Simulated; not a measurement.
The system is TlNi2S2.

```
Tl Ni S
1.0
    -1.89600    1.89600    6.38500
     1.89600   -1.89600    6.38500
     1.89600    1.89600   -6.38500
Tl Ni S
1 2 2
Direct
  0.00000 0.00000 0.00000
  0.25000 0.75000 0.50000
  0.75000 0.25000 0.50000
  0.64000 0.64000 0.00000
  0.36000 0.36000 0.00000
```

| Property | Result |
| --- | --- |
| Program | unnamed code |
| Task | relaxation of cell and atoms |
| Functional | PBE |
| Dispersion | D3(BJ) |
| Potentials or basis | built-in PAW |
| Cutoff | 420 eV (not typed: the program's choice for these potentials) |
| k mesh | 10 × 10 × 10 |
| Occupations | fermi-dirac, width 0.05 eV |
| Spin | collinear spin, ferromagnetic start |
| Starting moments | [0.0, 1.0, 1.0, 0.0, 0.0] μB |

At the start: volume 18.36 Å³/atom.

Where does the relaxation end?

It ends after 8 steps and the volume is 17.67 Å³/atom (-3.8 %); space group I4/mmm (No. 139, to 0.05 Å); moment 0.00 μB per cell.

Step by step:
```tsv
step	energy change (eV)	largest force (eV/Å)	volume (Å³)
1	0.0000	1.5535	91.81
2	-0.2460	1.1063	90.88
3	-0.2546	1.2361	86.20
4	-0.3938	0.0978	87.83
5	-0.3964	0.0099	88.42
6	-0.3968	0.0139	88.46
7	-0.3970	0.0001	88.35
8	-0.3961	0.0001	88.35
```

Final structure:
```cif
data_structure
_symmetry_space_group_name_H-M 'P 1'
_symmetry_Int_Tables_number 1
_cell_length_a 6.7960
_cell_length_b 6.7960
_cell_length_c 6.7960
_cell_angle_alpha 147.897
_cell_angle_beta 147.897
_cell_angle_gamma 46.038
_cell_volume 88.35
loop_
_atom_site_label
_atom_site_type_symbol
_atom_site_fract_x
_atom_site_fract_y
_atom_site_fract_z
_atom_site_occupancy
Tl1 Tl 0.00000 0.00000 0.00000 1
Ni1 Ni 0.25000 0.75000 0.50000 1
Ni2 Ni 0.75000 0.25000 0.50000 1
S1 S 0.65322 0.65322 0.00000 1
S2 S 0.34678 0.34678 0.00000 1
```

Caveat: the plane-wave basis is chosen anew once the cell has moved, so the energies of steps on either side of that aren't comparable; the starting moments weren't kept.

Run time: the PBE+D3(BJ) cell relaxation behind this (5 atoms in its input) took 94 s of wall time on 2 threads of Intel Xeon 6975P-C (Granite Rapids), with a peak memory of 0.83 GiB. Command: `dft run input.yaml --threads 2 --pin off --max-ram 5632MiB --backend cpu --events-out ev --progress --plain --runs-dir out`. The host was shared, and the program was a development build.
